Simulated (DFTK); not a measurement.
SiC (Moissanite 3C):

```xyz
2
Lattice="0.0000 2.1790 2.1790 2.1790 0.0000 2.1790 2.1790 2.1790 0.0000" Properties=species:S:1:pos:R:3 pbc="T T T"
Si    0.0000    0.0000    0.0000
C     3.2685    3.2685    3.2685
```

Program: DFTK 0.8.2. Alike in all runs: task single point; no spin polarisation; cell as given; k mesh 10 × 10 × 10; smearing fermi-dirac 0.05 eV.

Q: Order these runs on this cell by their pressure, lowest first.
A. level WC; potentials or basis SG15 1.2 (PBE); cutoff (eV) 1225
B. level PBEsol; potentials or basis dojo.nc.sr.pbesol.v0_4_1.standard.upf (PBEsol); cutoff (eV) 1116
C. level BLYP; potentials or basis SG15 1.2 (PBE); cutoff (eV) 1225
D. level RPBE; potentials or basis SG15 1.2 (PBE); cutoff (eV) 1225

A: B (-0.1 GPa), A (2.4 GPa), D (4.0 GPa), C (6.5 GPa).

Caveats: the potentials were made for another functional, which shifts forces and pressure (some runs).

Cost: 4 timed runs behind this (inputs of 2 atoms) needed 79 to 84 s of wall time each, on one thread of AMD EPYC 9R45 (Zen 5) or Intel Xeon 6975P-C (Granite Rapids). The hosts were shared with other jobs, which can slow a run.
